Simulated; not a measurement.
ZrW2: pressure against volume

ZrW2, Fd-3m, a = 7.654 Å. The structure is a COD entry; whether it is the stable form wasn't checked. The program: PBE, PAW, 420 eV, Γ-centred 8×8×8 mesh on 6 atoms, Gaussian smearing 0.10 eV; no spin polarisation. Symmetry fixes shape and atoms, so the cell is only scaled; pressure is positive in compression.

```tsv
V (Å³/atom)	P (GPa)
16.442	?
17.002	24.06
17.563	14.82
18.123	6.87
18.684	0.00
19.244	-5.94
19.805	-11.07
20.552	-16.80
```

Problem. Take V0 = 18.684 Å³/atom, fit the third-order Birch–Murnaghan form to the other rows, and predict the missing pressure.

Solution. With the Eulerian strain f = ½[(V0/V)^(2/3) − 1] and y = P/[3f(1 + 2f)^(5/2)], the form is the line y = B0 + 1.5 B0 (B0′ − 4) f. Rows (f, y): 0.03246, 211.1; 0.02106, 211.6; 0.01027, 211.9; -0.00975, 213.3; -0.01905, 213.5; -0.03078, 213.3. Means f = 0.0007017, y = 212.45; Σ(Δf)² = 0.003005, ΣΔfΔy = -0.1218; the slope is their ratio. y = 212.5 − 40.54 f GPa, so B0 = 212.5 GPa and B0′ = 4 + 2 × (-40.54)/(3 × 212.5) = 3.87. At V = 16.442, f = 0.04448, y = 210.70 and P = 34.79 GPa. The run gave 34.77 GPa, so the fit is 0.02 GPa too high, within twice the rms miss on the fitted rows (0.02 GPa).

Spin–orbit coupling is left out, which can shift energies with elements as heavy as these.

Cost: 8 runs of about 1.9 core-minutes in all, on Arm Neoverse V1 (shared hosts).